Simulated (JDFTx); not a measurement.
# HfSeS (P3m1) in JDFTx: equation of state

How stiff is HfSeS in PBEsol, and what volume does it want? The cell is scaled to several volumes.

Everything below comes from runs of JDFTx 1.7.0 (patched build). Logs are shortened: lines on timing, memory, paths and dates and some standing lists are left out, and cuts for length are marked. The log counts tension as positive stress, the text compression.

### 1 Starting point

It takes space group P3m1 (No. 156, trigonal). The conventional cell has a = 3.702 Å, b = 3.702 Å, c = 6.283 Å, α = 90.00°, β = 90.00°, γ = 120.00°. Hf (site symmetry 3m) is surrounded by 3 S at 2.54 Å and 3 Se at 2.67 Å. Se (site symmetry 3m) is surrounded by 3 Hf at 2.67 Å. S (site symmetry 3m) is surrounded by 3 Hf at 2.54 Å.

The cell comes from a database or a generator and needn't be the stable form of this composition.

### 2 Equation of state, PBEsol, 23.37 Å³/atom (volume scaled by 0.94)

HfSeS.in reads:

```
lattice \
    6.8530307675    -3.4265153838     0.0000000000 \
    0.0000000000     5.9348987377     0.0000000000 \
    0.0000000000     0.0000000000    11.6310706364
coords-type Lattice
ion Hf     0.0000000000     0.0000000000     0.9881210900 1
ion Se     0.3333333333     0.6666666667     0.2424842600 1
ion S      0.6666666667     0.3333333333     0.7693946500 1

ion-species pseudo/Hf.upf
ion-species pseudo/Se.upf
ion-species pseudo/S.upf
elec-cutoff 43 344
elec-ex-corr gga-PBEsol
kpoint-folding 8 8 5
elec-smearing Fermi 0.0018374661
elec-n-bands 24
electronic-SCF nIterations 100 energyDiffThreshold 1e-09
electronic-minimize nIterations 30 energyDiffThreshold 1e-7
forces-output-coords Cartesian

dump-name run.$VAR
dump End Ecomponents EigStats BandEigs Kpoints Forces Stress
```

Potentials or basis: PseudoDojo-SR-PBEsol-0.4.1-standard with smoothed tails.

Command:

```
jdftx -c 1 -i HfSeS.in -o HfSeS.out
```

The program printed:

```text
*************** JDFTx 1.7.0 (patched build) ***************

Input parsed successfully to the following command list (including defaults):
[... the input with its defaults ...]

---------- Setting up symmetries ----------

Found 24 point-group symmetries of the bravais lattice
Found 6 space-group symmetries with basis
Applied RMS atom displacement 3.23055e-10 bohrs to make symmetries exact.

---------- Initializing the Grid ----------
R =
[      6.85303     -3.42652            0  ]
[            0       5.9349            0  ]
[            0            0      11.6311  ]
unit cell volume = 473.059
G =
[   0.916848   0.529342         -0  ]
[          0    1.05868          0  ]
[          0         -0   0.540207  ]
Minimum fftbox size, Smin = [  60  60  100  ]
Chosen fftbox size, S = [  60  60  100  ]

---------- Initializing tighter grid for wavefunction operations ----------
R =
[      6.85303     -3.42652            0  ]
[            0       5.9349            0  ]
[            0            0      11.6311  ]
unit cell volume = 473.059
G =
[   0.916848   0.529342         -0  ]
[          0    1.05868          0  ]
[          0         -0   0.540207  ]
Minimum fftbox size, Smin = [  44  44  72  ]
Chosen fftbox size, S = [  48  48  72  ]

---------- Exchange Correlation functional ----------
Initalized PBEsol GGA exchange.
Initalized PBEsol GGA correlation.

---------- Setting up pseudopotentials ----------
Width of ionic core gaussian charges (only for fluid interactions / plotting) set to 0

Reading pseudopotential file 'pseudo/Hf.upf':
  'Hf' pseudopotential, 'PBESOL' functional
  Generated using ONCVPSP code by D. R. Hamann
  12 valence electrons, 4 orbitals, 8 projectors, 1001 radial grid points, with lMax = 3
    5S    l: 0   occupation:  2.0   eigenvalue: -2.463722
    5P    l: 1   occupation:  6.0   eigenvalue: -1.307898
    5D    l: 2   occupation:  2.0   eigenvalue: -0.099752
    6S    l: 0   occupation:  2.0   eigenvalue: -0.188562
  Core radius for overlap checks: 2.38 bohrs.

Reading pseudopotential file 'pseudo/Se.upf':
  'Se' pseudopotential, 'PBESOL' functional
  Generated using ONCVPSP code by D. R. Hamann
  16 valence electrons, 3 orbitals, 6 projectors, 1001 radial grid points, with lMax = 2
    3D    l: 2   occupation: 10.0   eigenvalue: -1.952113
    4S    l: 0   occupation:  2.0   eigenvalue: -0.635470
    4P    l: 1   occupation:  4.0   eigenvalue: -0.239251
  Core radius for overlap checks: 1.83 bohrs.

Reading pseudopotential file 'pseudo/S.upf':
  'S' pseudopotential, 'PBESOL' functional
[... 30 lines left out ...]
S pseudo-atom occupations:   s ( 2 )  p ( 4 )
	FillingsUpdate:  mu: +0.298302249  nElectrons: 34.000000
LCAOMinimize: Iter:   0  F: -171.7460516117609188  |grad|_K:  4.756e-03  alpha:  1.000e+00
	FillingsUpdate:  mu: +0.315306382  nElectrons: 34.000000
LCAOMinimize: Iter:   1  F: -171.7867052731337765  |grad|_K:  3.653e-03  alpha:  8.549e-02  linmin: -3.665e-01  cgtest:  9.449e-01
LCAOMinimize: Encountered beta<0, resetting CG.
[... 17 lines of inner loops ...]
LCAOMinimize: Iter:   7  F: -171.8341681923194244  |grad|_K:  3.731e-07  alpha:  8.121e-01  linmin: -5.630e-04  cgtest: -1.137e-03
	FillingsUpdate:  mu: +0.334123280  nElectrons: 34.000000
LCAOMinimize: Iter:   8  F: -171.8341681928926050  |grad|_K:  1.876e-07  alpha:  3.569e-01  linmin:  4.120e-04  cgtest: -2.272e-03
LCAOMinimize: Converged (|Delta F|<1.000000e-06 for 2 iters).

-------- Electronic minimization -----------
Will mix electronic density at each iteration.
	FillingsUpdate:  mu: +0.334123280  nElectrons: 34.000000
	FillingsUpdate:  mu: +0.319097439  nElectrons: 34.000000
SCF: Cycle:  0   F: -171.859008928309066   dF: -2.484e-02   |Residual|: 1.229e-01   |deigs|: 6.396e-02
	FillingsUpdate:  mu: +0.320746502  nElectrons: 34.000000
SCF: Cycle:  1   F: -171.938623377713952   dF: -7.961e-02   |Residual|: 5.117e-02   |deigs|: 1.446e-02
	FillingsUpdate:  mu: +0.323497542  nElectrons: 34.000000
SCF: Cycle:  2   F: -171.946598428934379   dF: -7.975e-03   |Residual|: 1.974e-02   |deigs|: 3.622e-03
	FillingsUpdate:  mu: +0.325360877  nElectrons: 34.000000
SCF: Cycle:  3   F: -171.947437098198975   dF: -8.387e-04   |Residual|: 8.377e-03   |deigs|: 2.089e-03
	FillingsUpdate:  mu: +0.326502037  nElectrons: 34.000000
SCF: Cycle:  4   F: -171.947523605565124   dF: -8.651e-05   |Residual|: 2.622e-03   |deigs|: 1.209e-03
	FillingsUpdate:  mu: +0.326944976  nElectrons: 34.000000
SCF: Cycle:  5   F: -171.947532550076630   dF: -8.945e-06   |Residual|: 9.483e-04   |deigs|: 4.909e-04
	FillingsUpdate:  mu: +0.327121357  nElectrons: 34.000000
SCF: Cycle:  6   F: -171.947534669924806   dF: -2.120e-06   |Residual|: 2.557e-04   |deigs|: 2.198e-04
	FillingsUpdate:  mu: +0.327115603  nElectrons: 34.000000
SCF: Cycle:  7   F: -171.947535080045782   dF: -4.101e-07   |Residual|: 7.159e-05   |deigs|: 1.635e-05
	FillingsUpdate:  mu: +0.327121103  nElectrons: 34.000000
SCF: Cycle:  8   F: -171.947535229164515   dF: -1.491e-07   |Residual|: 4.607e-05   |deigs|: 9.058e-06
	FillingsUpdate:  mu: +0.327118880  nElectrons: 34.000000
SCF: Cycle:  9   F: -171.947535303358421   dF: -7.419e-08   |Residual|: 1.910e-05   |deigs|: 8.491e-06
	FillingsUpdate:  mu: +0.327118397  nElectrons: 34.000000
SCF: Cycle: 10   F: -171.947535333573853   dF: -3.022e-08   |Residual|: 7.182e-06   |deigs|: 5.111e-06
	FillingsUpdate:  mu: +0.327117715  nElectrons: 34.000000
SCF: Cycle: 11   F: -171.947535351651169   dF: -1.808e-08   |Residual|: 5.680e-06   |deigs|: 6.430e-06
	FillingsUpdate:  mu: +0.327117550  nElectrons: 34.000000
SCF: Cycle: 12   F: -171.947535357101884   dF: -5.451e-09   |Residual|: 3.526e-06   |deigs|: 2.804e-06
	FillingsUpdate:  mu: +0.327117223  nElectrons: 34.000000
SCF: Cycle: 13   F: -171.947535361784702   dF: -4.683e-09   |Residual|: 1.380e-06   |deigs|: 4.538e-06
	FillingsUpdate:  mu: +0.327117140  nElectrons: 34.000000
SCF: Cycle: 14   F: -171.947535362818286   dF: -1.034e-09   |Residual|: 1.532e-06   |deigs|: 1.835e-06
	FillingsUpdate:  mu: +0.327116887  nElectrons: 34.000000
SCF: Cycle: 15   F: -171.947535363778542   dF: -9.603e-10   |Residual|: 1.669e-06   |deigs|: 2.815e-06
	FillingsUpdate:  mu: +0.327117046  nElectrons: 34.000000
SCF: Cycle: 16   F: -171.947535364005887   dF: -2.273e-10   |Residual|: 1.231e-06   |deigs|: 1.175e-06
SCF: Converged (|Delta E|<1.000000e-09 for 2 iters).

Setting wave functions to eigenvectors of Hamiltonian

# Stress tensor in Cartesian coordinates [Eh/a0^3]:
[  -0.00013757            0            0  ]
[            0  -0.00013757            0  ]
[            0            0  -0.00016442  ]

# Ionic positions in lattice coordinates:
ion Hf   0.000000000000000   0.000000000000000   0.988121090000000 1
ion Se   0.333333333333333   0.666666666666667   0.242484260000000 1
ion S   0.666666666666667   0.333333333333333   0.769394650000000 1

# Forces in Cartesian coordinates:
force Hf   0.000000000000000   0.000000000000000  -0.002408263508709 1
force Se   0.000000000000000  -0.000000000000000   0.016263967257422 1
force S   0.000000000000000  -0.000000000000000  -0.013857704222754 1

# Energy components:
   Eewald =      -96.8752869860410897
       EH =       58.6929521654818842
     Eloc =     -157.5652460740353717
      Enl =      -48.3007830107035403
      Exc =      -41.3397175633188141
 Exc_core =       16.7191711567366958
       KE =       96.7213770962126063
-------------------------------------
     Etot =     -171.9475332156675904
       TS =        0.0000021483382920
-------------------------------------
        F =     -171.9475353640058870

IonicMinimize: Iter:   0  F: -171.947535364005887  |grad|_K:  7.167e-03
IonicMinimize: None of the convergence criteria satisfied after 0 iterations.

#--- Lowdin population analysis ---
# oxidation-state Hf +0.589
# oxidation-state Se -0.195
# oxidation-state S -0.258

Dumping 'run.eigStats' ...
	eMin: -1.969214 at state 2 ( [ +0.000000 +0.000000 +0.400000 ] spin 0 )
	HOMO: +0.316094 at state 0 ( [ +0.000000 +0.000000 +0.000000 ] spin 0 )
	mu  : +0.327117
	LUMO: +0.339325 at state 20 ( [ +0.000000 +0.500000 +0.400000 ] spin 0 )
	eMax: +0.638226 at state 37 ( [ +0.250000 +0.375000 +0.000000 ] spin 0 )
	HOMO-LUMO gap: +0.023231
	Optical gap  : +0.056082 at state 0 ( [ +0.000000 +0.000000 +0.000000 ] spin 0 )
Done!
```

It took 7 min on 1 thread of Arm Neoverse V2, shared host; peak memory 0.42 GiB.

What came out:

* Free energy: -4678.9308 eV
* Pressure: 4.3 GPa
* Largest force: 0.836 eV/Å
* Band gap on the k mesh: 0.63 eV, indirect (least direct gap 1.53 eV)
* Loewdin charges: Hf +0.59; Se -0.20; S -0.26 e

Caveat: spin-orbit coupling is left out, which moves the levels of the heavy elements; an odd mesh through Γ misses points on the zone boundary, where band edges often lie; this functional lacks dispersion, which binds the layers, so the pressure and a relaxed spacing across them are unreliable.

### 3 Equation of state, PBEsol, 23.86 Å³/atom (volume scaled by 0.96)

Changes to HfSeS.in since step 2:

```diff
@@ -1,5 +1,5 @@
 lattice \
-    6.8530307675    -3.4265153838     0.0000000000 \
-    0.0000000000     5.9348987377     0.0000000000 \
-    0.0000000000     0.0000000000    11.6310706364
+    6.9012931376    -3.4506465690     0.0000000000 \
+    0.0000000000     5.9766951763     0.0000000000 \
+    0.0000000000     0.0000000000    11.7129822832
 coords-type Lattice
```

Potentials or basis: PseudoDojo-SR-PBEsol-0.4.1-standard with smoothed tails.

Command:

```
jdftx -c 1 -i HfSeS.in -o HfSeS.out
```

Run time: 7.4 min. Hardware: 1 thread of Arm Neoverse V2, shared host; peak memory 0.43 GiB.

The run converged. Its results:

* Free energy: -4678.9609 eV
* Pressure: 2.2 GPa
* Largest force: 0.552 eV/Å
* Band gap on the k mesh: 0.67 eV, indirect (least direct gap 1.55 eV)
* Loewdin charges: Hf +0.62; Se -0.21; S -0.27 e

Caveat: spin-orbit coupling is left out, which moves the levels of the heavy elements; an odd mesh through Γ misses points on the zone boundary, where band edges often lie; this functional lacks dispersion, which binds the layers, so the pressure and a relaxed spacing across them are unreliable.

### 4 Equation of state, PBEsol, 24.36 Å³/atom (volume scaled by 0.98)

Changes to HfSeS.in since step 3:

```diff
@@ -1,5 +1,5 @@
 lattice \
-    6.9012931376    -3.4506465690     0.0000000000 \
-    0.0000000000     5.9766951763     0.0000000000 \
-    0.0000000000     0.0000000000    11.7129822832
+    6.9488897669    -3.4744448835     0.0000000000 \
+    0.0000000000     6.0179150662     0.0000000000 \
+    0.0000000000     0.0000000000    11.7937640242
 coords-type Lattice
```

Command:

```
jdftx -c 1 -i HfSeS.in -o HfSeS.out
```

Wall time 7 min (1 thread of Arm Neoverse V2, shared host); peak memory 0.45 GiB.

Results (log left out):

| Item | Value |
| --- | --- |
| Free energy | -4678.9720 eV |
| Pressure | 0.2 GPa |
| Largest force | 0.287 eV/Å |
| Band gap on the k mesh | 0.71 eV, indirect (least direct gap 1.56 eV) |
| Loewdin charges | Hf +0.65; Se -0.22; S -0.29 e |

Caveat: spin-orbit coupling is left out, which moves the levels of the heavy elements; an odd mesh through Γ misses points on the zone boundary, where band edges often lie; this functional lacks dispersion, which binds the layers, so the pressure and a relaxed spacing across them are unreliable.

### 5 Equation of state, PBEsol, 24.86 Å³/atom

Changes to HfSeS.in since step 4:

```diff
@@ -1,5 +1,5 @@
 lattice \
-    6.9488897669    -3.4744448835     0.0000000000 \
-    0.0000000000     6.0179150662     0.0000000000 \
-    0.0000000000     0.0000000000    11.7937640242
+    6.9958431490    -3.4979215746     0.0000000000 \
+    0.0000000000     6.0585778880     0.0000000000 \
+    0.0000000000     0.0000000000    11.8734540363
 coords-type Lattice
```

Command:

```
jdftx -c 1 -i HfSeS.in -o HfSeS.out
```

Wall time 7.6 min (1 thread of Arm Neoverse V2, shared host); peak memory 0.45 GiB.

The run converged. Its results:

* Free energy: -4678.9662 eV
* Pressure: -1.5 GPa
* Largest force: 0.087 eV/Å
* Band gap on the k mesh: 0.75 eV, indirect (least direct gap 1.58 eV)
* Loewdin charges: Hf +0.67; Se -0.23; S -0.30 e

Caveat: spin-orbit coupling is left out, which moves the levels of the heavy elements; an odd mesh through Γ misses points on the zone boundary, where band edges often lie; this functional lacks dispersion, which binds the layers, so the pressure and a relaxed spacing across them are unreliable.

### 6 Equation of state, PBEsol, 25.36 Å³/atom (volume scaled by 1.02)

Changes to HfSeS.in since step 5:

```diff
@@ -1,5 +1,5 @@
 lattice \
-    6.9958431490    -3.4979215746     0.0000000000 \
-    0.0000000000     6.0585778880     0.0000000000 \
-    0.0000000000     0.0000000000    11.8734540363
+    7.0421745864    -3.5210872933     0.0000000000 \
+    0.0000000000     6.0987020896     0.0000000000 \
+    0.0000000000     0.0000000000    11.9520884737
 coords-type Lattice
```

Potentials or basis: PseudoDojo-SR-PBEsol-0.4.1-standard with smoothed tails.

Command:

```
jdftx -c 1 -i HfSeS.in -o HfSeS.out
```

Run time: 7.2 min. Hardware: 1 thread of Arm Neoverse V2, shared host; peak memory 0.46 GiB.

The run converged. Its results:

* Free energy: -4678.9450 eV
* Pressure: -3.1 GPa
* Largest force: 0.267 eV/Å
* Band gap on the k mesh: 0.78 eV, indirect (least direct gap 1.59 eV)
* Loewdin charges: Hf +0.70; Se -0.24; S -0.31 e

Caveat: spin-orbit coupling is left out, which moves the levels of the heavy elements; an odd mesh through Γ misses points on the zone boundary, where band edges often lie; this functional lacks dispersion, which binds the layers, so the pressure and a relaxed spacing across them are unreliable.

### 7 Equation of state, PBEsol, 25.85 Å³/atom (volume scaled by 1.04)

Changes to HfSeS.in since step 6:

```diff
@@ -1,5 +1,5 @@
 lattice \
-    7.0421745864    -3.5210872933     0.0000000000 \
-    0.0000000000     6.0987020896     0.0000000000 \
-    0.0000000000     0.0000000000    11.9520884737
+    7.0879042741    -3.5439521371     0.0000000000 \
+    0.0000000000     6.1383051611     0.0000000000 \
+    0.0000000000     0.0000000000    12.0297016127
 coords-type Lattice
```

Command:

```
jdftx -c 1 -i HfSeS.in -o HfSeS.out
```

It took 7.4 min on 1 thread of Arm Neoverse V2, shared host; peak memory 0.47 GiB.

The run converged. Its results:

| Item | Value |
| --- | --- |
| Free energy | -4678.9099 eV |
| Pressure | -4.5 GPa |
| Largest force | 0.471 eV/Å |
| Band gap on the k mesh | 0.81 eV, indirect (least direct gap 1.60 eV) |
| Loewdin charges | Hf +0.72; Se -0.26; S -0.33 e |

Caveat: spin-orbit coupling is left out, which moves the levels of the heavy elements; an odd mesh through Γ misses points on the zone boundary, where band edges often lie; this functional lacks dispersion, which binds the layers, so the pressure and a relaxed spacing across them are unreliable.

### 8 Equation of state, PBEsol, 26.35 Å³/atom (volume scaled by 1.06)

Changes to HfSeS.in since step 7:

```diff
@@ -1,5 +1,5 @@
 lattice \
-    7.0879042741    -3.5439521371     0.0000000000 \
-    0.0000000000     6.1383051611     0.0000000000 \
-    0.0000000000     0.0000000000    12.0297016127
+    7.1330513783    -3.5665256893     0.0000000000 \
+    0.0000000000     6.1774037002     0.0000000000 \
+    0.0000000000     0.0000000000    12.1063259817
 coords-type Lattice
```

Command:

```
jdftx -c 1 -i HfSeS.in -o HfSeS.out
```

Run time: 7.6 min. Hardware: 1 thread of Arm Neoverse V2, shared host; peak memory 0.47 GiB.

It converged, with:

| Item | Value |
| --- | --- |
| Free energy | -4678.8624 eV |
| Pressure | -5.7 GPa |
| Largest force | 0.660 eV/Å |
| Band gap on the k mesh | 0.83 eV, indirect (least direct gap 1.61 eV) |
| Loewdin charges | Hf +0.74; Se -0.27; S -0.34 e |

Caveat: spin-orbit coupling is left out, which moves the levels of the heavy elements; an odd mesh through Γ misses points on the zone boundary, where band edges often lie; this functional lacks dispersion, which binds the layers, so the pressure and a relaxed spacing across them are unreliable.

### 9 Equation of state, PBEsol

Potentials or basis: PseudoDojo-SR-PBEsol-0.4.1-standard with smoothed tails.

This step only gathers the single runs of the series.

Results:

```yaml
Equilibrium_volume: 24.43 Å³/atom
Bulk_modulus_at_fixed_shape_and_positions: 88 GPa
Pressure_derivative_of_the_bulk_modulus: 4.1
```

Energy against volume, from the lowest point:
```tsv
volume (Å³/atom)	energy (meV/atom)
23.367	13.75
23.864	3.73
24.361	0.00
24.858	1.95
25.355	9.01
25.853	20.70
26.350	36.56
```

Caveat: the cell was scaled at fixed shape and fractional positions, which overstates the stiffness of a crystal with free parameters, most of all of layers and chains; this functional lacks dispersion, which binds the layers, so the pressure and a relaxed spacing across them are unreliable. The run has no spin-orbit coupling, so splittings on Hf are missing.
